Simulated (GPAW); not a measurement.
# AlRh (Pm-3m) in GPAW: single point with PBE

Aim: the single point of AlRh with PBE.

Program: GPAW 26.7.0. These are calculated values, not measurements. Logs are shortened: lines on timing, memory, paths and dates and some standing lists are left out, and cuts for length are marked. The log counts tension as positive stress, the text compression.

## (1) The structure

It takes space group Pm-3m (No. 221, cubic). Conventional cell: a = 2.977 Å, b = 2.977 Å, c = 2.977 Å, α = 90.00°, β = 90.00°, γ = 90.00°. Around Rh (site symmetry m-3m) lie 8 Al at 2.58 Å. Al (site symmetry m-3m) is surrounded by 8 Rh at 2.58 Å.

The cell comes from a database or a generator and needn't be the stable form of this composition.

## (2) Single point, PBE

Contents of AlRh.cif:

```cif
data_AlRh
_cell_length_a 2.97732247
_cell_length_b 2.97732247
_cell_length_c 2.97732247
_cell_angle_alpha 90.00000000
_cell_angle_beta 90.00000000
_cell_angle_gamma 90.00000000
_space_group_name_H-M_alt 'P1'
_space_group_name_Hall 'P 1'
_space_group_IT_number 1
loop_
_space_group_symop_operation_xyz
'x,y,z'
loop_
_atom_site_label
_atom_site_type_symbol
_atom_site_symmetry_multiplicity
_atom_site_Wyckoff_symbol
_atom_site_fract_x
_atom_site_fract_y
_atom_site_fract_z
_atom_site_occupancy
Rh1 Rh 1 a 0.5000000000 0.5000000000 0.5000000000 1
Al1 Al 1 a 0.0000000000 0.0000000000 0.0000000000 1
```

Potentials or basis: GPAW PAW data sets (gpaw-data 1.2.1), pw.

On the command line:

```sh
$ OMP_NUM_THREADS=1 gpaw run AlRh.cif -p 'mode=PW(600),xc=PBE,kpts={size:(9,9,9),gamma:True},occupations={name:fermi-dirac,width:0.05},nbands=19,convergence={density:1e-05,energy:1e-05},maxiter=150,txt=gpaw.txt' --properties efs -w gs.gpw
```

The log of the run:

```text
__  _  _
 | _ |_)|_||  |
 |__||  | ||/\| - 26.7.0

Input parameters:
  mode=PW(ecut=600.0),
  convergence={'density': 1e-05, 'energy': 1e-05},
  kpts=MonkhorstPack(size=[9, 9, 9], gamma=True),
  maxiter=150,
  nbands=19,
  occupations=Occupations(name='fermi-dirac', width=0.05),
  xc=XC(name='PBE')

Diagonalizing LCAO Hamiltonian
Converting LCAO to pw mode
   .------.
  /|      |
 * |      |
 | |  Rh  |
 | .------.
 |/      /
 Al-----*

Atoms  # Å, Bohr magnetons
|   | symbol |        x |        y |        z |    initial magnetic moments |
|---|--------|----------|----------|----------|-----------------------------|
| 0 |     Rh | 1.488661 | 1.488661 | 1.488661 | ( 0.0000,  0.0000,  0.0000) |
| 1 |     Al | 0.000000 | 0.000000 | 0.000000 | ( 0.0000,  0.0000,  0.0000) |

Unit cell  # Å
| periodic |        x |        y |        z |  lengths |    angles |
|----------|----------|----------|----------|----------|-----------|
|      yes | 2.977322 | 0.000000 | 0.000000 | 2.977322 | 90.000000 |
|      yes | 0.000000 | 2.977322 | 0.000000 | 2.977322 | 90.000000 |
|      yes | 0.000000 | 0.000000 | 2.977322 | 2.977322 | 90.000000 |

Number of symmetries: 48
Symmetry operations  # r_c * U_cc + t_c -> r_c
|    | kind |            matrix            |
|----|------|------------------------------|
|  0 |  E   |  1, 0, 0,  0, 1, 0,  0, 0, 1 |
|  1 |  σ   |  1, 0, 0,  0, 1, 0,  0, 0,-1 |
|  2 |  σ   |  1, 0, 0,  0, 0, 1,  0, 1, 0 |
|  3 |  C4  |  1, 0, 0,  0, 0, 1,  0,-1, 0 |
|  4 |  C4  |  1, 0, 0,  0, 0,-1,  0, 1, 0 |
|  5 |  σ   |  1, 0, 0,  0, 0,-1,  0,-1, 0 |
|  6 |  σ   |  1, 0, 0,  0,-1, 0,  0, 0, 1 |
|  7 |  C2  |  1, 0, 0,  0,-1, 0,  0, 0,-1 |
|  8 |  σ   |  0, 1, 0,  1, 0, 0,  0, 0, 1 |
|  9 |  C2  |  0, 1, 0,  1, 0, 0,  0, 0,-1 |
| 10 |  C3  |  0, 1, 0,  0, 0, 1,  1, 0, 0 |
| 11 |  S6  |  0, 1, 0,  0, 0, 1, -1, 0, 0 |
| 12 |  S6  |  0, 1, 0,  0, 0,-1,  1, 0, 0 |
| 13 |  C3  |  0, 1, 0,  0, 0,-1, -1, 0, 0 |
| 14 |  C4  |  0, 1, 0, -1, 0, 0,  0, 0, 1 |
| 15 |  S4  |  0, 1, 0, -1, 0, 0,  0, 0,-1 |
| 16 |  C3  |  0, 0, 1,  1, 0, 0,  0, 1, 0 |
| 17 |  S6  |  0, 0, 1,  1, 0, 0,  0,-1, 0 |
| 18 |  σ   |  0, 0, 1,  0, 1, 0,  1, 0, 0 |
| 19 |  C4  |  0, 0, 1,  0, 1, 0, -1, 0, 0 |
| 20 |  C2  |  0, 0, 1,  0,-1, 0,  1, 0, 0 |
| 21 |  S4  |  0, 0, 1,  0,-1, 0, -1, 0, 0 |
| 22 |  S6  |  0, 0, 1, -1, 0, 0,  0, 1, 0 |
| 23 |  C3  |  0, 0, 1, -1, 0, 0,  0,-1, 0 |
| 24 |  S6  |  0, 0,-1,  1, 0, 0,  0, 1, 0 |
| 25 |  C3  |  0, 0,-1,  1, 0, 0,  0,-1, 0 |
| 26 |  C4  |  0, 0,-1,  0, 1, 0,  1, 0, 0 |
| 27 |  σ   |  0, 0,-1,  0, 1, 0, -1, 0, 0 |
| 28 |  S4  |  0, 0,-1,  0,-1, 0,  1, 0, 0 |
| 29 |  C2  |  0, 0,-1,  0,-1, 0, -1, 0, 0 |
| 30 |  C3  |  0, 0,-1, -1, 0, 0,  0, 1, 0 |
| 31 |  S6  |  0, 0,-1, -1, 0, 0,  0,-1, 0 |
| 32 |  C4  |  0,-1, 0,  1, 0, 0,  0, 0, 1 |
| 33 |  S4  |  0,-1, 0,  1, 0, 0,  0, 0,-1 |
| 34 |  S6  |  0,-1, 0,  0, 0, 1,  1, 0, 0 |
| 35 |  C3  |  0,-1, 0,  0, 0, 1, -1, 0, 0 |
| 36 |  C3  |  0,-1, 0,  0, 0,-1,  1, 0, 0 |
| 37 |  S6  |  0,-1, 0,  0, 0,-1, -1, 0, 0 |
| 38 |  σ   |  0,-1, 0, -1, 0, 0,  0, 0, 1 |
| 39 |  C2  |  0,-1, 0, -1, 0, 0,  0, 0,-1 |
| 40 |  σ   | -1, 0, 0,  0, 1, 0,  0, 0, 1 |
| 41 |  C2  | -1, 0, 0,  0, 1, 0,  0, 0,-1 |
| 42 |  C2  | -1, 0, 0,  0, 0, 1,  0, 1, 0 |
| 43 |  S4  | -1, 0, 0,  0, 0, 1,  0,-1, 0 |
| 44 |  S4  | -1, 0, 0,  0, 0,-1,  0, 1, 0 |
| 45 |  C2  | -1, 0, 0,  0, 0,-1,  0,-1, 0 |
| 46 |  C2  | -1, 0, 0,  0,-1, 0,  0, 0, 1 |
| 47 |  i   | -1, 0, 0,  0,-1, 0,  0, 0,-1 |

BZ-sampling:
  Number of BZ points: 729
  Number of IBZ points: 35

  Monkhorst-Pack size: [9, 9, 9]
  Monkhorst-Pack shift: [0, 0, 0]

K-points  # in reciprocal-cell coordinates
|     |                                coordinates |     weight |
|-----|--------------------------------------------|------------|
|   0 | (  0.00000000,   0.00000000,   0.00000000) | 0.00137174 |
|   1 | (  0.11111111,   0.00000000,   0.00000000) | 0.00823045 |
|   2 | (  0.11111111,   0.11111111,   0.00000000) | 0.01646091 |
|   3 | (  0.11111111,   0.11111111,   0.11111111) | 0.01097394 |
|   4 | (  0.22222222,   0.00000000,   0.00000000) | 0.00823045 |
|   5 | (  0.22222222,   0.11111111,   0.00000000) | 0.03292181 |
|   6 | (  0.22222222,   0.11111111,   0.11111111) | 0.03292181 |
|   7 | (  0.22222222,   0.22222222,   0.00000000) | 0.01646091 |
|   8 | (  0.22222222,   0.22222222,   0.11111111) | 0.03292181 |
|   9 | (  0.22222222,   0.22222222,   0.22222222) | 0.01097394 |
| ... |                                            |            |
|  34 | (  0.44444444,   0.44444444,   0.44444444) | 0.01097394 |

Plane wave coefficients: 897
Cutoff: 600.0 eV

Spin-components: 1 (collinear spins)
Bands:           19
Projectors:      11
Spin-degeneracy: 2
Datatype:        complex128

Density:
  Valence electrons: 18.0
  Components: 1
  Grid points: [18 18 18]
  Charge: 0.0  # |e|

Potential:
  Grid points: [18 18 18]

species:
  Rh:
    name:    Rhodium
    Z:       45.0
    valence: 15
    core:    30
    charge:  0.0  # [|e|]
    compensation charges:
      type: gauss
      rc: 0.38  # [Å]
      lmax: 2
    cutoffs:
      filter: 2.48  # [Å]
      core: 2.35  # [Å]
    projectors
    | kind |    occ | energy [eV] | rcut [Å] |
    |------|--------|-------------|----------|
    |   5s |  1.000 |      -4.297 |    1.270 |
    |   4p |  6.000 |     -50.429 |    1.381 |
    |   5p |  0.000 |      -0.852 |    1.381 |
    |   4d |  8.000 |      -5.942 |    1.244 |
    |    s |        |      22.915 |    1.270 |
    |    d |        |      21.270 |    1.244 |

    Using partial waves for Rh as LCAO basis

  Al:
    name:    Aluminium
    Z:       13.0
    valence: 3
    core:    10
    charge:  0.0  # [|e|]
    compensation charges:
      type: gauss
      rc: 0.34  # [Å]
      lmax: 2
    cutoffs:
      filter: 1.91  # [Å]
      core: 2.36  # [Å]
    projectors
    | kind |    occ | energy [eV] | rcut [Å] |
    |------|--------|-------------|----------|
    |   3s |  2.000 |      -7.753 |    1.085 |
    |   3p |  1.000 |      -2.712 |    1.085 |
    |    s |        |      19.459 |    1.085 |
    |    p |        |      24.499 |    1.085 |
    |    d |        |       0.000 |    1.085 |

    Using partial waves for Al as LCAO basis

Reference energy: -136738.070265  # eV

eigensolver:
  PPCG
  Converge bands: occupied
  niter=2

density mixing:
  MSR1-Mixer
  Pratt-step length: 0.05
  Maximum mixing coefficient: 0.75
  Old densities: 10
  SVD Regularization: 0.005
  Good broyden scale: 1.0
  Trust region scale: 1.0
  Backstep threshold: 4.0
  History deletion threshold: 6.0
  Fourier metric: weight=20.0, sigma=0.015

occupation numbers:
  Fermi-Dirac:
    width: 0.0500  # eV

poisson solver:
  ecut: 4800.0  # eV

xc functional:
  name: PBE with 2 nearest neighbor stencil

convergence criteria:
- Maximum integral of absolute [dens]ity change: 1e-05 electrons / valence electron
- Maximum [total energy] change in last 3 cyles: 1e-05 eV / valence electron
- Maximum integral of absolute [eigenst]ate change: 4e-08 eV^2 / valence electron
maximum number of iterations: 150

SCF iterations
|iter     | |      energy | eigst |  dens |
|---------|-|-------------|-------|-------|
|iter:   1| |  -13.781684 | +0.45 |       |
|iter:   2| |  -13.569230 | -2.39 | -1.03 |
|iter:   3| |  -13.159589 | -1.95 | -1.11 |
|iter:   4| |  -13.144600 | -3.07 | -1.63 |
|iter:   5| |  -13.141402 | -2.99 | -1.88 |
|iter:   6| |  -13.141630 | -4.83 | -2.79 |
|iter:   7| |  -13.141702 | -5.09 | -3.15 |
|iter:   8| |  -13.141702c| -7.33 | -4.14 |
|iter:   9| |  -13.141702c| -7.80c| -4.42 |
|iter:  10| |  -13.141702c| -8.50c| -5.91c|

Converged in 10 steps
Energy contributions relative to reference atoms: (reference = -136738.070265)

Energy contributions:
  Kinetic:           6.896574
  Coulomb:          -6.235155
  Zero:             -0.050126
  External:          0.000000
  Xc:              -13.751748
  Entropy:          -0.002496
  Spinorbit:         0.000000
  ----------------------------
  Free energy:     -13.142951
  Extrapolated:    -13.141702

dipole moment: (-5.082418, -5.082418, -5.082418)  # |e|*Ang

Fermi level: 11.045
Eigenvalues  # (at kpt = [0.000, 0.000, 0.000])
| band index |      eig [eV] | occ [0-2] |
|------------|---------------|-----------|
|          0 |       -35.625 |     2.000 |
|          1 |       -35.625 |     2.000 |
|          2 |       -35.625 |     2.000 |
|          3 |         0.256 |     2.000 |
|          4 |         6.159 |     2.000 |
|          5 |         6.159 |     2.000 |
|          6 |         9.422 |     2.000 |
|          7 |         9.422 |     2.000 |
|          8 |         9.422 |     2.000 |
|          9 |        16.164 |     0.000 |
|         10 |        16.164 |     0.000 |
|         11 |        16.164 |     0.000 |
|         12 |        20.645 |     0.000 |
|         13 |        20.645 |     0.000 |
|         14 |        24.985 |     0.000 |
|         15 |        30.748 |     0.000 |
|         16 |        30.748 |     0.000 |
|        ... |               |           |
|         18 |        31.747 |     0.000 |

No gap
No difference between direct/indirect transitions

Forces  # eV/Ang
|       x |       y |       z |
|---------|---------|---------|
| 0.00000 | 0.00000 | 0.00000 |  # Rh   0
| 0.00000 | 0.00000 | 0.00000 |  # Al   1

Stress tensor  # eV/Ang^3
|         x |         y |         z |
|-----------|-----------|-----------|
| -0.041647 |  0.000000 |  0.000000 |
|  0.000000 | -0.041647 |  0.000000 |
|  0.000000 |  0.000000 | -0.041647 |

# Writing to gs.gpw (mode='')
```

Run time: 14 s. Hardware: 1 thread of Arm Neoverse V1, shared host; peak memory 0.14 GiB.

What came out:

```
Free energy            : -13.1430 eV
Pressure               : 6.7 GPa
Band gap on the k mesh : none (metal or under the smearing width)
```
